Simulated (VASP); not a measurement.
# MgO2 (Pa-3) in VASP: further runs, part 2 of 2

VASP 6.6.1.

**3. Band structure, PBE**

The input, INCAR:

```
SYSTEM = MgO2
  PREC = Accurate
  ENCUT = 500
  EDIFF = 1E-6
  ISMEAR = -1
  SIGMA = 0.05
  LREAL = .False.
  LASPH = .True.
  NELM = 60
  ALGO = Fast
  ISIF = 2
  LWAVE = .False.
  LCHARG = .False.
  GGA = PE
```

The input, KPOINTS:

```
Automatic mesh
0
Gamma
  6 6 6
  0 0 0
```

The input, POSCAR:

```
MgO2
1.0
    4.8286124700      0.0000000000      0.0000000000
    0.0000000000      4.8286124700      0.0000000000
    0.0000000000      0.0000000000      4.8286124700
Mg O
4 8
Direct
    0.0000000000      0.0000000000      0.0000000000
    0.5000000000      0.0000000000      0.5000000000
    0.5000000000      0.5000000000      0.0000000000
    0.0000000000      0.5000000000      0.5000000000
    0.5894244400      0.9105755600      0.0894244400
    0.9105755600      0.0894244400      0.5894244400
    0.0894244400      0.5894244400      0.9105755600
    0.4105755600      0.4105755600      0.4105755600
    0.5894244400      0.5894244400      0.5894244400
    0.9105755600      0.4105755600      0.0894244400
    0.0894244400      0.9105755600      0.4105755600
    0.4105755600      0.0894244400      0.9105755600
```

The input, KPOINTS_OPT:

```
path GXMGRX,MR
10
line-mode
reciprocal
 0.0000000000  0.0000000000  0.0000000000  G
 0.0000000000  0.5000000000  0.0000000000  X

 0.0000000000  0.5000000000  0.0000000000  X
 0.5000000000  0.5000000000  0.0000000000  M

 0.5000000000  0.5000000000  0.0000000000  M
 0.0000000000  0.0000000000  0.0000000000  G

 0.0000000000  0.0000000000  0.0000000000  G
 0.5000000000  0.5000000000  0.5000000000  R

 0.5000000000  0.5000000000  0.5000000000  R
 0.0000000000  0.5000000000  0.0000000000  X

 0.5000000000  0.5000000000  0.0000000000  M
 0.5000000000  0.5000000000  0.5000000000  R
```

Potentials or basis: VASP PAW PBE potentials, release 54 (Mg, O).

Command:

```bash
> cat potpaw_PBE.54/Mg/POTCAR potpaw_PBE.54/O/POTCAR > POTCAR
> mpirun -np 1 vasp_std > vasp.out
```

OUTCAR:

```text
SYSTEM = MgO2
   PREC = Accurate
   ENCUT = 500
   EDIFF = 1E-6
   ISMEAR = -1
   LREAL = .False.
   LASPH = .True.
   NELM = 60
   ISIF = 2
   GGA = PE

 ion  position               nearest neighbor table
   1  0.000  0.000  0.000-   5 2.07   6 2.07   7 2.07  10 2.07  11 2.07  12 2.07   2 3.41   3 3.41
                             4 3.41   2 3.41   4 3.41   3 3.41   4 3.41   4 3.41   2 3.41   3 3.41
   2  0.500  0.000  0.500-   5 2.07   6 2.07   8 2.07   9 2.07  11 2.07  12 2.07   1 3.41   3 3.41
                             4 3.41   1 3.41   3 3.41   3 3.41   4 3.41   3 3.41   1 3.41   4 3.41
   3  0.500  0.500  0.000-   5 2.07   7 2.07   8 2.07   9 2.07  10 2.07  12 2.07   1 3.41   2 3.41
                             4 3.41   2 3.41   4 3.41   1 3.41   2 3.41   2 3.41   1 3.41   4 3.41
   4  0.000  0.500  0.500-   6 2.07   7 2.07   8 2.07   9 2.07  10 2.07  11 2.07   1 3.41   2 3.41
                             3 3.41   1 3.41   3 3.41   1 3.41   2 3.41   1 3.41   2 3.41   3 3.41
   5  0.589  0.911  0.089-  12 1.50   2 2.07   3 2.07   1 2.07
   6  0.911  0.089  0.589-  11 1.50   2 2.07   4 2.07   1 2.07
   7  0.089  0.589  0.911-  10 1.50   3 2.07   4 2.07   1 2.07
   8  0.411  0.411  0.411-   9 1.50   3 2.07   4 2.07   2 2.07
[... 1130 lines left out ...]

  FORCE on cell =-STRESS in cart. coord.  units (eV):
  Direction    XX          YY          ZZ          XY          YZ          ZX
  --------------------------------------------------------------------------------------
  -------------------------------------------------------------------------------------
  Total        3.6570790      3.6570790      3.6570790      0.0000000      0.0000000      0.0000000
  in kB       52.0448629     52.0448629     52.0448629      0.0000000      0.0000000      0.0000000
  external PRESSURE =      52.0448629 kB  Pullay stress =       0.0000000 kB

 VOLUME and BASIS-vectors are now :
 -----------------------------------------------------------------------------
  energy-cutoff  :      500.00
  volume of cell :      112.58
      direct lattice vectors                 reciprocal lattice vectors
     4.828612470  0.000000000  0.000000000     0.207098831  0.000000000  0.000000000
     0.000000000  4.828612470  0.000000000     0.000000000  0.207098831  0.000000000
     0.000000000  0.000000000  4.828612470     0.000000000  0.000000000  0.207098831

 POSITION                                       TOTAL-FORCE (eV/Angst)
 -----------------------------------------------------------------------------------
      0.00000      0.00000      0.00000        -0.000000      0.000000     -0.000000
      2.41431      0.00000      2.41431        -0.000000      0.000000     -0.000000
      2.41431      2.41431      0.00000        -0.000000      0.000000     -0.000000
      0.00000      2.41431      2.41431        -0.000000      0.000000     -0.000000
      2.84610      4.39682      0.43180         0.049890     -0.049890      0.049890
      4.39682      0.43180      2.84610        -0.049890      0.049890      0.049890
      0.43180      2.84610      4.39682         0.049890      0.049890     -0.049890
      1.98251      1.98251      1.98251        -0.049890     -0.049890     -0.049890
      2.84610      2.84610      2.84610         0.049890      0.049890      0.049890
      4.39682      1.98251      0.43180        -0.049890     -0.049890      0.049890
      0.43180      4.39682      1.98251         0.049890     -0.049890     -0.049890
      1.98251      0.43180      4.39682        -0.049890      0.049890     -0.049890
 -----------------------------------------------------------------------------------
    total drift:                                0.000000      0.000000      0.000000

  FREE ENERGIE OF THE ION-ELECTRON SYSTEM (eV)
  ---------------------------------------------------
  free  energy   TOTEN  =       -66.2048282950 eV

  energy  without entropy=      -66.2048282950  energy(sigma->0) =      -66.20482830
```

It took 2.3 min on 1 thread of Intel Xeon Platinum 8488C (Sapphire Rapids), shared host; peak memory 0.28 GiB.

What came out:

```
Free energy             : -66.2048 eV
Pressure                : 5.2 GPa
Largest force           : 0.086 eV/Å
Band gap on the k mesh  : 3.95 eV, indirect (least direct gap 4.08 eV)
Band gap along the path : 3.94 eV, indirect (least direct gap 4.06 eV)
```

Forces on the atoms (eV/Å):
```
Mg   0.000  0.000  0.000
Mg   0.000  0.000  0.000
Mg   0.000  0.000  0.000
Mg   0.000  0.000  0.000
O    0.050 -0.050  0.050
O   -0.050  0.050  0.050
O    0.050  0.050 -0.050
O   -0.050 -0.050 -0.050
O    0.050  0.050  0.050
O   -0.050 -0.050  0.050
O    0.050 -0.050 -0.050
O   -0.050  0.050 -0.050
```

Levels at the corners of the path, in eV from the valence-band top:
```tsv
point	band 25	band 26	band 27	band 28	band 29	band 30	band 31	band 32
Γ	-0.49	-0.49	0.00	0.00	4.57	4.58	4.58	4.58
X	-0.71	-0.71	-0.12	-0.12	4.01	4.01	4.44	4.44
X	-0.71	-0.71	-0.12	-0.12	4.01	4.01	4.44	4.44
M	-0.49	-0.49	-0.49	-0.49	4.22	4.22	4.22	4.22
M	-0.49	-0.49	-0.49	-0.49	4.22	4.22	4.22	4.22
Γ	-0.49	-0.49	0.00	0.00	4.57	4.58	4.58	4.58
Γ	-0.49	-0.49	0.00	0.00	4.57	4.58	4.58	4.58
R	-0.56	-0.56	-0.56	-0.56	4.51	4.51	4.51	4.51
R	-0.56	-0.56	-0.56	-0.56	4.51	4.51	4.51	4.51
X	-0.71	-0.71	-0.12	-0.12	4.01	4.01	4.44	4.44
M	-0.49	-0.49	-0.49	-0.49	4.22	4.22	4.22	4.22
R	-0.56	-0.56	-0.56	-0.56	4.51	4.51	4.51	4.51
```

PBE gaps usually lie below the measured ones, often by a third to a half.

**4. Band structure, r2SCAN**

The input, INCAR:

```
PREC = Accurate
ENCUT = 520
EDIFF = 1E-7
ISMEAR = -1
SIGMA = 0.05
LREAL = False
LASPH = True
NELM = 100
ALGO = Normal
ISIF = 2
LWAVE = False
LCHARG = False
METAGGA = R2SCAN
LMIXTAU = True
NBANDS = 40
```

The input, KPOINTS:

```
Automatic mesh
0
Gamma
  6 6 6
```

POSCAR is that of step 3.

KPOINTS_OPT, as its differences from that of step 3:

```diff
@@ -1,3 +1,3 @@
 path GXMGRX,MR
-10
+20
 line-mode
```

Potentials or basis: VASP PAW PBE potentials, release 64 (Mg, O).

Command:

```bash
> cat potpaw_PBE.64/Mg/POTCAR potpaw_PBE.64/O/POTCAR > POTCAR
> mpirun -np 1 vasp_std > vasp.out
```

OUTCAR:

```text
PREC = Accurate
   ENCUT = 520
   EDIFF = 1E-7
   ISMEAR = -1
   LREAL = False
   LASPH = True
   NELM = 100
   ISIF = 2
   METAGGA = R2SCAN

 ion  position               nearest neighbor table
   1  0.000  0.000  0.000-   5 2.07   6 2.07   7 2.07  10 2.07  11 2.07  12 2.07   2 3.41   3 3.41
                             4 3.41   2 3.41   4 3.41   3 3.41   4 3.41   4 3.41   2 3.41   3 3.41
   2  0.500  0.000  0.500-   5 2.07   6 2.07   8 2.07   9 2.07  11 2.07  12 2.07   1 3.41   3 3.41
                             4 3.41   1 3.41   3 3.41   3 3.41   4 3.41   3 3.41   1 3.41   4 3.41
   3  0.500  0.500  0.000-   5 2.07   7 2.07   8 2.07   9 2.07  10 2.07  12 2.07   1 3.41   2 3.41
                             4 3.41   2 3.41   4 3.41   1 3.41   2 3.41   2 3.41   1 3.41   4 3.41
   4  0.000  0.500  0.500-   6 2.07   7 2.07   8 2.07   9 2.07  10 2.07  11 2.07   1 3.41   2 3.41
                             3 3.41   1 3.41   3 3.41   1 3.41   2 3.41   1 3.41   2 3.41   3 3.41
   5  0.589  0.911  0.089-  12 1.50   2 2.07   3 2.07   1 2.07
   6  0.911  0.089  0.589-  11 1.50   2 2.07   4 2.07   1 2.07
   7  0.089  0.589  0.911-  10 1.50   3 2.07   4 2.07   1 2.07
   8  0.411  0.411  0.411-   9 1.50   3 2.07   4 2.07   2 2.07
   9  0.589  0.589  0.589-   8 1.50   3 2.07   4 2.07   2 2.07
  10  0.911  0.411  0.089-   7 1.50   3 2.07   4 2.07   1 2.07
  11  0.089  0.911  0.411-   6 1.50   2 2.07   4 2.07   1 2.07
  12  0.411  0.089  0.911-   5 1.50   2 2.07   3 2.07   1 2.07

  LATTYP: Found a simple cubic cell.
 ALAT       =     4.8286124700

  Lattice vectors:

 A1 = (   4.8286124700,   0.0000000000,   0.0000000000)
 A2 = (   0.0000000000,   4.8286124700,   0.0000000000)
 A3 = (   0.0000000000,   0.0000000000,   4.8286124700)

Analysis of symmetry for initial positions (statically):
=====================================================================
 Subroutine PRICEL returns:
 Original cell was already a primitive cell.

 Routine SETGRP: Setting up the symmetry group for a
 simple cubic supercell.

 Subroutine GETGRP returns: Found 24 space group operations
 (whereof  6 operations were pure point group operations)
 out of a pool of 48 trial point group operations.

The static configuration has the point symmetry S_6 .
 The point group associated with its full space group is T_h .

Analysis of symmetry for dynamics (positions and initial velocities):
=====================================================================
 Subroutine PRICEL returns:
 Original cell was already a primitive cell.

 Routine SETGRP: Setting up the symmetry group for a
 simple cubic supercell.

 Subroutine GETGRP returns: Found 24 space group operations
 (whereof  6 operations were pure point group operations)
 out of a pool of 48 trial point group operations.

The dynamic configuration has the point symmetry S_6 .
 The point group associated with its full space group is T_h .

 Subroutine INISYM returns: Found 24 space group operations
 (whereof  6 operations are pure point group operations),
 and found     1 'primitive' translations

----------------------------------------------------------------------------------------

                                     Primitive cell

  volume of cell :     112.5815

  direct lattice vectors                    reciprocal lattice vectors
     4.828612470  0.000000000  0.000000000     0.207098831  0.000000000  0.000000000
     0.000000000  4.828612470  0.000000000     0.000000000  0.207098831  0.000000000
[... 93 lines left out ...]
   NGXF,Y,Z  is equivalent  to a cutoff of  24.79, 24.79, 24.79 a.u.
 SYSTEM =  unknown system
   PREC   = accura    normal or accurate (medium, high low for compatibility)
   ISTART =      0    job   : 0-new  1-cont  2-samecut
   ICHARG =      2    charge: 1-file 2-atom 10-const
   ISPIN  =      1    spin polarized calculation?
   LNONCOLLINEAR =      F non collinear calculations
   LSORBIT =      F    spin-orbit coupling
   LASPH  =      T    aspherical Exc in radial PAW
   ENCUT  =  520.0 eV  38.22 Ry    6.18 a.u.   8.98  8.98  8.98*2*pi/ulx,y,z
   NELM   =    100;   NELMIN=  2; NELMDL= -5     # of ELM steps
   EDIFF  = 0.1E-06   stopping-criterion for ELM
   LREAL  =      F    real-space projection
   EDIFFG = 0.1E-05   stopping-criterion for IOM
   NSW    =      0    number of steps for IOM
   IBRION =     -1    ionic relax: 0-MD 1-quasi-New 2-CG
   NFREE  =      0    steps in history (QN), initial steepest desc. (CG)
   ISIF   =      2    stress and relaxation
   ISYM   =      2    0-nonsym 1-usesym 2-fastsym
   POTIM  = 0.5000    time-step for ionic-motion
   TEBEG  =    0.0;   TEEND  =   0.0 temperature during run
   PSTRESS=    0.0 pullay stress
   NELECT =      56.0000    total number of electrons
   NUPDOWN=      -1.0000    fix difference up-down
   EMIN   =  10.00;   EMAX   =-10.00  energy-range for DOS
   EFERMI =   0.00;   METHOD = LEGACY
   ISMEAR =    -1;   SIGMA  =   0.05  broadening in eV -4-tet -1-fermi 0-gaus
   EFERMI_NEDOS =   21; number of points for ismear=-14 and -15
   IALGO  =     38    algorithm
   IMIX   =      4    mixing-type and parameters
     AMIX     =   0.40;   BMIX     =  1.00
     AMIX_MAG =   1.60;   BMIX_MAG =  1.00
  volume/ion in A,a.u.               =       9.38        63.31
  Fermi-wavevector in a.u.,A,eV,Ry     =   1.297125  2.451211 22.892254  1.682533
  Thomas-Fermi vector in A             =   2.428537
   LORBIT       =      0    0 simple, 1 ext, 2 COOP (PROOUT), +10 PAW based schemes
   METAGGA = R2SCAN    functional components
   LHFCALC =     F    Hartree Fock is set to
   AEXX    =    0.0000 exact exchange contribution
   IVDW    =     0    specifies the selected vdW correction
   LEPSILON=     F    determine dielectric tensor
   LRPA    =     F    only Hartree local field effects (RPA)
 non-spin polarized calculation
  energy-cutoff  :      520.00
  volume of cell :      112.58
 maximum number of plane-waves:      3068
   NGX = 17   NGY = 17   NGZ = 17

 number of electron      56.0000108 magnetization

 Free energy of the ion-electron system (eV)
  ---------------------------------------------------
  ext. energy  EPLUGINS =         0.00000000
  ---------------------------------------------------
  free energy    TOTEN  =       -87.32382057 eV

  energy without entropy =      -87.32382057  energy(sigma->0) =      -87.32382057

 E-fermi :   3.6357     XC(G=0): -11.3685

 val. band max:        2.4670082551   @ k =   0.0000   0.0000   0.0000
 cond. band min:       7.0802038059   @ k =   0.3333   0.1667   0.1667
 fundamental gap:      4.6131955508
 Fermi energy:         3.6357086711

 k-point     1 :       0.0000    0.0000    0.0000
  band No.  band energies     occupation
      1     -19.6409      2.00000
      2     -18.8397      2.00000
      3     -18.8397      2.00000
      4     -18.8397      2.00000
      5     -13.1071      2.00000
      6     -13.1071      2.00000
[... 1021 lines left out ...]
     39      14.9800      0.00000
     40      14.9800      0.00000

------------------------ aborting loop because EDIFF is reached ----------------------------------------

  FORCE on cell =-STRESS in cart. coord.  units (eV):
  Direction    XX          YY          ZZ          XY          YZ          ZX
  --------------------------------------------------------------------------------------
  -------------------------------------------------------------------------------------
  Total       -0.1140552     -0.1140552     -0.1140552      0.0000000     -0.0000000     -0.0000000
  in kB       -1.6231497     -1.6231497     -1.6231497      0.0000000     -0.0000000     -0.0000000
  external PRESSURE =      -1.6231497 kB  Pullay stress =       0.0000000 kB

 VOLUME and BASIS-vectors are now :
 -----------------------------------------------------------------------------
  energy-cutoff  :      520.00
  volume of cell :      112.58
      direct lattice vectors                 reciprocal lattice vectors
     4.828612470  0.000000000  0.000000000     0.207098831  0.000000000  0.000000000
     0.000000000  4.828612470  0.000000000     0.000000000  0.207098831  0.000000000
     0.000000000  0.000000000  4.828612470     0.000000000  0.000000000  0.207098831

 POSITION                                       TOTAL-FORCE (eV/Angst)
 -----------------------------------------------------------------------------------
      0.00000      0.00000      0.00000         0.000000      0.000000      0.000000
      2.41431      0.00000      2.41431         0.000000      0.000000      0.000000
      2.41431      2.41431      0.00000         0.000000      0.000000      0.000000
      0.00000      2.41431      2.41431         0.000000      0.000000      0.000000
      2.84610      4.39682      0.43180         0.028555     -0.028555      0.028555
      4.39682      0.43180      2.84610        -0.028555      0.028555      0.028555
      0.43180      2.84610      4.39682         0.028555      0.028555     -0.028555
      1.98251      1.98251      1.98251        -0.028555     -0.028555     -0.028555
      2.84610      2.84610      2.84610         0.028555      0.028555      0.028555
      4.39682      1.98251      0.43180        -0.028555     -0.028555      0.028555
      0.43180      4.39682      1.98251         0.028555     -0.028555     -0.028555
      1.98251      0.43180      4.39682        -0.028555      0.028555     -0.028555
 -----------------------------------------------------------------------------------
    total drift:                                0.000000      0.000000      0.000000

  FREE ENERGIE OF THE ION-ELECTRON SYSTEM (eV)
  ---------------------------------------------------
  free  energy   TOTEN  =       -87.3238205713 eV

  energy  without entropy=      -87.3238205713  energy(sigma->0) =      -87.32382057
```

Run time: 9.9 min. Hardware: 1 thread of Intel Xeon Platinum 8488C (Sapphire Rapids), shared host; peak memory 0.29 GiB.

Results:

```
Free energy             : -87.3238 eV
Pressure                : -0.2 GPa
Largest force           : 0.049 eV/Å
Band gap on the k mesh  : 4.61 eV, indirect (least direct gap 4.74 eV)
Band gap along the path : 4.59 eV, indirect (least direct gap 4.72 eV)
```

Forces on the atoms (eV/Å):
```
Mg   0.000  0.000  0.000
Mg   0.000  0.000  0.000
Mg   0.000  0.000  0.000
Mg   0.000  0.000  0.000
O    0.029 -0.029  0.029
O   -0.029  0.029  0.029
O    0.029  0.029 -0.029
O   -0.029 -0.029 -0.029
O    0.029  0.029  0.029
O   -0.029 -0.029  0.029
O    0.029 -0.029 -0.029
O   -0.029  0.029 -0.029
```

Levels at the corners of the path, in eV from the valence-band top:
| point | band 24 | band 25 | band 26 | band 27 | band 28 | band 29 | band 30 | band 31 | band 32 | band 33 |
| --- | --- | --- | --- | --- | --- | --- | --- | --- | --- | --- |
| Γ | -0.49 | -0.49 | -0.49 | 0.00 | 0.00 | 5.26 | 5.26 | 5.26 | 5.26 | 7.45 |
| X | -0.84 | -0.71 | -0.71 | -0.12 | -0.12 | 4.67 | 4.67 | 5.12 | 5.12 | 9.84 |
| X | -0.84 | -0.71 | -0.71 | -0.12 | -0.12 | 4.67 | 4.67 | 5.12 | 5.12 | 9.84 |
| M | -0.67 | -0.49 | -0.49 | -0.49 | -0.49 | 4.89 | 4.89 | 4.89 | 4.89 | 10.62 |
| M | -0.67 | -0.49 | -0.49 | -0.49 | -0.49 | 4.89 | 4.89 | 4.89 | 4.89 | 10.62 |
| Γ | -0.49 | -0.49 | -0.49 | 0.00 | 0.00 | 5.26 | 5.26 | 5.26 | 5.26 | 7.45 |
| Γ | -0.49 | -0.49 | -0.49 | 0.00 | 0.00 | 5.26 | 5.26 | 5.26 | 5.26 | 7.45 |
| R | -0.72 | -0.56 | -0.56 | -0.56 | -0.56 | 5.19 | 5.19 | 5.19 | 5.19 | 10.44 |
| R | -0.72 | -0.56 | -0.56 | -0.56 | -0.56 | 5.19 | 5.19 | 5.19 | 5.19 | 10.44 |
| X | -0.84 | -0.71 | -0.71 | -0.12 | -0.12 | 4.67 | 4.67 | 5.12 | 5.12 | 9.84 |
| M | -0.67 | -0.49 | -0.49 | -0.49 | -0.49 | 4.89 | 4.89 | 4.89 | 4.89 | 10.62 |
| R | -0.72 | -0.56 | -0.56 | -0.56 | -0.56 | 5.19 | 5.19 | 5.19 | 5.19 | 10.44 |

Caveat: the PAW data sets were made with another functional, which shifts forces and pressure a little.

**5. The reference run**

An earlier run on the cell as given: functional PBEsol; potentials or basis VASP PAW PBE potentials, release 64 (Mg, O); cutoff 520 eV; k mesh 6 × 6 × 6; occupations fermi-dirac, width 0.05 eV; no spin polarisation.

* Pressure: 0.3 GPa
* Largest force: 0.176 eV/Å
* Band gap on the k mesh: 3.85 eV, indirect (least direct gap 3.98 eV)

**6. Overview**

| task | level | potentials or basis | cutoff (eV) | ladder | gap on the mesh (eV) | pressure (GPa) | largest force (eV/Å) |
| --- | --- | --- | --- | --- | --- | --- | --- |
| band structure | PBE | VASP PAW PBE potentials, release 54 (Mg, O) | 520 | - | 3.95 | 5.3 | 0.09 |
| band structure | PBE | VASP PAW PBE potentials, release 54 (Mg, O) | 500 | - | 3.95 | 5.2 | 0.09 |
| band structure | r2SCAN | VASP PAW PBE potentials, release 64 (Mg, O) | 520 | - | 4.61 | -0.2 | 0.05 |
| single point | PBEsol | VASP PAW PBE potentials, release 64 (Mg, O) | 520 | free | 3.85 | 0.3 | 0.18 |

Alike in all rows: no spin polarisation; cell as given; k mesh 6 × 6 × 6; smearing fermi-dirac 0.05 eV.

Caveats: the PAW data sets were made with another functional, which shifts forces and pressure a little (some runs).

Absolute energies hang on the potentials; compare differences alone.
